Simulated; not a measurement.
Input, command and steps of a relaxation.

```yaml
crystal:
  lattice:
    - [1.5204624318, 0.8778393942, 5.393808706]
    - [-1.5204624318, 0.8778393942, 5.393808706]
    - [0.0, -1.7556787887, 5.393808706]
  atoms:
    - { symbol: Na, position: [0.5, 0.5, 0.5] }
    - { symbol: Cr, position: [0.0, 0.0, 0.0], spin: 2.71 }
    - { symbol: O, position: [0.2684657648, 0.2684657648, 0.2684657648] }
    - { symbol: O, position: [0.7315342352, 0.7315342352, 0.7315342352] }
basis:
  ecutwfc: 500
kpoints:
  mp_grid: { grid: [9, 9, 9] }
hamiltonian:
  xc: r2scan
scf:
  occupations: { method: gaussian, width: 0.02 }
output:
  forces: true
  stress: true
  eigenvalues: true
  populations: true
magnetization:
  spin_polarized: true
relax:
  adjacent_minimum: "off"
  f_tol: 0.01
  max_steps: 30
  cell: { stress_tol: 0.1, fix: [volume] }
```

```bash
dft run input.yaml --threads 1 --pin off --max-ram 2560MiB --backend cpu --events-out ev --progress --plain --runs-dir out
```

All numbers below come from DFT r2SCAN, scalar-relativistic, plane waves, PAW.

The volume is held at 1.06 times that of the relaxed cell.

Of 4 frames 3 are shown, positions in Å and forces in eV/Å; the SCF threshold varies from step to step. Steps run on the plane waves of an earlier cell, with a Pulay correction in the pressure. The basis is chosen afresh for the last frame, the zero of the energies, and at times for earlier ones too; energy and pressure step there, also at an unchanged geometry.

```xyz
4
Lattice="1.5205 0.8778 5.3938 -1.5205 0.8778 5.3938 0.0000 -1.7557 5.3938" Properties=species:S:1:pos:R:3:forces:R:3 pbc="T T T" step=1 free_energy_over_end_meV_per_atom=0.94 pressure_GPa=-7.94
Na    0.0000    0.0000    8.0907    0.0000    0.0000    0.0000
Cr    0.0000    0.0000    0.0000    0.0000    0.0000    0.0000
O     0.0000    0.0000    4.3442    0.0000    0.0000    0.2327
O     0.0000    0.0000   11.8373    0.0000    0.0000   -0.2327
4
Lattice="1.5186 0.8768 5.4068 -1.5186 0.8768 5.4068 0.0000 -1.7536 5.4068" Properties=species:S:1:pos:R:3:forces:R:3 pbc="T T T" step=2 free_energy_over_end_meV_per_atom=0.12 pressure_GPa=-7.31
Na    0.0000    0.0000    8.1102    0.0000    0.0000    0.0000
Cr    0.0000    0.0000    0.0000    0.0000    0.0000    0.0000
O     0.0000    0.0000    4.3640    0.0000    0.0000    0.0798
O     0.0000    0.0000   11.8564    0.0000    0.0000   -0.0798
4
Lattice="1.5173 0.8760 5.4164 -1.5173 0.8760 5.4164 0.0000 -1.7520 5.4164" Properties=species:S:1:pos:R:3:forces:R:3 pbc="T T T" step=4 free_energy_over_end_meV_per_atom=0.00 pressure_GPa=-6.96
Na    0.0000    0.0000    8.1246    0.0000    0.0000    0.0000
Cr    0.0000    0.0000    0.0000    0.0000    0.0000    0.0000
O     0.0000    0.0000    4.3768    0.0000    0.0000    0.0001
O     0.0000    0.0000   11.8725    0.0000    0.0000   -0.0001
```

It took 98 s on 1 thread of Arm Neoverse V1, with other jobs on the host, peak memory 0.58 GiB.

The state reached may not be the lowest one. The cell holds one magnetic atom, so it can only be ferromagnetic; an antiferromagnetic order may lie lower.